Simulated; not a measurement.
## KCl: stiffness from a series of strains

```xyz
2
Lattice="0.0000 3.1561 3.1561 3.1561 0.0000 3.1561 3.1561 3.1561 0.0000" Properties=species:S:1:pos:R:3 pbc="T T T"
K     0.0000    0.0000    0.0000
Cl    3.1561    3.1561    3.1561
```

Atoms are numbered in the order listed.

The cell is a measured one (Crystallography Open Database entry 9003114); the temperature and pressure of the measurement aren't taken into account, and nothing was relaxed.

These are results of an electronic-structure code, DFT, PBE, all-electron LAPW, scalar-relativistic, not measurements.

Numerical set-up: a Γ-centred 7×7×7 k mesh, Fermi–Dirac smearing of 0.03 eV, basis error target 1 meV/atom, no spin polarisation.

The strain is applied along the Cartesian axes of the cell as listed (γ is the engineering shear, twice εxy = εyz = εzx). Fractional coordinates are held (clamped ions).

σ is the change of stress from the unstrained cell, whose pressure is 0.58 GPa (positive in compression); in σ tension is positive, so slopes are stress–strain coefficients at that pressure.

Only quantities that a quadratic follows smoothly over the whole series are listed; rougher ones are left out.

| γ | σxy (GPa) |
| --- | --- |
| -0.0300 | -0.18 |
| -0.0200 | -0.12 |
| 0.0000 | 0.00 |
| 0.0100 | 0.07 |
| 0.0200 | 0.14 |
| 0.0300 | 0.21 |

(1) Fit the series and read off the stiffness at zero strain.

(2) One run, at γ = -0.0100, is withheld. Predict its row.

## Answers

(1) Least-squares fits y = p0 + p1 x + p2 x² to the rows give σxy (GPa): p1 = 6.5, p2 = 15. So C44 (clamped ions) = 7 GPa.

(2) The fits give -0.06; the run gave -0.06.

Time and hardware: 7 timed runs behind this (inputs of 2 atoms) needed 5.5 to 7.1 s of wall time each (median 6 s), on one thread of Arm Neoverse V1 or Arm Neoverse V2 (where recorded). Launch command of the longest: `dft run input.yaml --threads 1 --pin off --max-ram 3072MiB --backend cpu --events-out ev --progress --plain --runs-dir out`. Some hosts were shared with other jobs. The program was a development build.
